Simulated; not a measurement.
Crystal: TiHgO3.

```
Hg Ti O
1.0
     3.92131    0.00000    0.00000
     0.00000    3.92131    0.00000
     0.00000    0.00000    3.92131
Hg Ti O
1 1 3
Direct
  0.00000 0.00000 0.00000
  0.50000 0.50000 0.50000
  0.00000 0.50000 0.50000
  0.50000 0.00000 0.50000
  0.50000 0.50000 0.00000
```

The cell comes from a database or a generator and needn't be the stable form of this composition.

| Property | Result |
| --- | --- |
| Program | unnamed code |
| Task | relaxation of cell and atoms |
| Functional | PBEsol |
| Dispersion | D3(BJ) |
| Potentials or basis | built-in PAW |
| Cutoff | 420 eV (not typed: the program's choice for these potentials) |
| k mesh | 7 × 7 × 7 |
| Occupations | fermi-dirac, width 0.05 eV |
| Spin | no spin polarisation |

At the start: volume 12.06 Å³/atom.

Q: Where does the relaxation end?

A: It ends after 7 steps and the volume is 11.33 Å³/atom (-6.0 %); space group Pm-3m (No. 221, to 0.05 Å).

The path:
```tsv
step	energy change (eV)	largest force (eV/Å)	volume (Å³)
1	0.0000	0.0000	60.30
2	-0.1392	0.0000	57.00
3	-0.1410	0.0000	56.74
4	-0.1409	0.0000	56.76
5	-0.1299	0.0000	56.76
6	-0.1304	0.0000	56.67
7	-0.1301	0.0000	56.67
```

Final structure:
```xyz
5
Lattice="3.8410 0.0000 0.0000 0.0000 3.8410 0.0000 0.0000 0.0000 3.8410" Properties=species:S:1:pos:R:3 pbc="T T T"
Hg    0.0000    0.0000    0.0000
Ti    1.9205    1.9205    1.9205
O     0.0000    1.9205    1.9205
O     1.9205    0.0000    1.9205
O     1.9205    1.9205    0.0000
```

Caveat: the plane-wave basis is chosen anew once the cell has moved, so the energies of steps on either side of that aren't comparable; the pressure holds a Pulay correction of +0.7 GPa for the finite cutoff; pairwise dispersion overbinds metals, which lowers pressure and volume; the PAW data sets come from PBE, with cores solved anew for the run's functional, which leaves a small shift of forces and pressure.

Cost: the PBEsol+D3(BJ) cell relaxation behind this (5 atoms in its input) took 8.1 s on 2 threads of Arm Neoverse V2, with a peak memory of 0.36 GiB. Launch command: `dft run input.yaml --threads 2 --pin off --max-ram 5632MiB --backend cpu --events-out ev --progress --plain --runs-dir out`. The host was shared, so the time is rough. The program was a development build.
